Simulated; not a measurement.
# Charge transition levels of the C interstitial in SiO2, term by term

Level of theory: DFT PBE, scalar-relativistic, plane waves, PAW. Run with 420 eV cutoff, 2×2×2 k-mesh, shifted by half a step, Gaussian smearing of 0.01 eV, collinear spin in charge +1, +3 alone.

Host crystal, relaxed:

```
CELL_PARAMETERS angstrom
5.02004 0.00000 0.00000
-2.51002 4.34748 0.00000
0.00000 0.00000 5.50947
ATOMIC_POSITIONS crystal
Si 0.52347 0.52347 0.00000
Si 0.00000 0.47653 0.66667
Si 0.47653 0.00000 0.33333
O 0.25576 0.41446 0.79457
O 0.58554 0.84130 0.12791
O 0.15870 0.74424 0.46124
O 0.41446 0.25576 0.20543
O 0.74424 0.15870 0.53876
O 0.84130 0.58554 0.87209
```

The C interstitial was set at (0.000, 0.333, 0.167) of the host cell, in a supercell of 27 sites (361 Å³), relaxed at fixed cell in each charge q, from a start with the atoms near it displaced at random. In charges +3, +2, +1, 0 some atom moved by up to 1.5 Å, so the relaxed defect can differ in kind from the start: near the site, 2 O at 2.31 Å, 2 O at 2.34 Å, 2 O at 2.42 Å, 2 Si at 2.48 Å became 1 O at 1.18 Å, 1 O at 2.40 Å, 1 O at 2.56 Å, 1 O at 2.63 Å, 1 Si at 2.72 Å, 1 Si at 2.75 Å, 1 O at 2.84 Å, 1 Si at 2.95 Å (charge +3); 1 O at 1.18 Å (charge +2); 1 O at 1.33 Å (charge +1); 1 O at 1.46 Å (charge 0). The host's Kohn–Sham gap is 5.68 eV and its static dielectric constant 4.6 (mean). For each charge: the supercell's free energy over the neutral one with q electrons exchanged at the valence band top, F(q) − F(0) + qE_v; the image-charge term; and the term that aligns the potential far from the defect with the host's.

```csv
q,F(q) − F(0) + qE_v (eV),image charge (eV),alignment (eV)
+3,-7.940,5.631,-1.634
+2,-7.571,2.503,-0.050
+1,-3.566,0.626,0.163
0,0.000,0.000,0.000
```

Question: Add the terms and find the levels between neighbouring charges, ε(q/q′) = [A(q′) − A(q)]/(q − q′), with and without the two corrections.

Answer: A(q): -3.942 eV for +3, -5.118 eV for +2, -2.777 eV for +1, 0.000 eV for 0.
| level | corrected (eV over E_v) | uncorrected (eV) |
| --- | --- | --- |
| (+3/+2) | -1.18 | 0.37 |
| (+2/+1) | 2.34 | 4.00 |
| (+1/0) | 2.78 | 3.57 |

As a check, a point charge in a simple cubic cell of this volume has q²αe²/(2εL) = 0.619 q² eV (e² = 14.40 eV Å, α = 2.837, L = 7.12 Å); the shape of the real cell and the anisotropy of ε can change it somewhat. The term grows as q², so it pushes donor levels down and acceptor levels up. The program doubts the alignment for q = +3, +2, +1, so levels beside it are uncertain by about that term.

Question: Which of these charges is lowest with the Fermi level at the valence band top, at mid-gap and at the conduction band bottom?

Answer: The line A(q) + qE_F that lies lowest gives the charge: +2 at E_F = 0.00 eV, 0 at E_F = 2.84 eV, 0 at E_F = 5.68 eV. (+3/+2) falls outside this Kohn–Sham gap, so the change of charge isn't reached within it; the real gap is usually wider and may hold a localised level, while a level that comes from a carrier in the host's bands only marks the band edge and moves with it. In charge +3 the extra carrier may sit in the host's bands, sampled away from their edge; a term of -1.18 eV would put the level beside it at that edge (it also undoes corrections that don't apply to a spread carrier) and isn't included above. Charges beyond those computed could lie lower near the band edges.

Question: The neutral defect forms at 8.03 eV with atoms taken from and returned to the elements. What are the formation energies at those three Fermi levels, and what share of sites would hold the defect at 1200 K with E_F at mid-gap, if the host still stood at that temperature?

Answer: E_f = E_f(0) + A(q) + qE_F = 2.91, 8.03, 8.03 eV. In the dilute limit the share is exp(−E_f/k_BT) = exp(−8.030/0.1034) = 1.9×10⁻³⁴, leaving out degeneracy and vibrational entropy. This is the C-rich limit; a poorer supply of C, or a competing compound of it, raises E_f. The small cell and the narrow Kohn–Sham gap leave errors of tenths of an eV or more, which change the share by orders of magnitude.

Time and hardware: 8 of the runs behind this (inputs of 2 to 28 atoms) took 1.4 s to 2.9 min of wall time each (median 67 s), on 1 to 4 threads of Intel Xeon Platinum 8259CL (Skylake/Cascade Lake), where recorded. Among them: PBE single point (27 atoms), 3.3 s on 4 threads; PBE relaxation (4 runs, 28 atoms), 95 s to 2.9 min each on 4 threads. Launch command of the longest: `dft run input.yaml --threads 4 --pin off --max-ram 10240MiB --backend cpu --events-out ev --progress --plain --runs-dir out`. The times give a sense of scale, and aren't a controlled comparison. Some machines were shared, so the times are rough. The program was a development build.
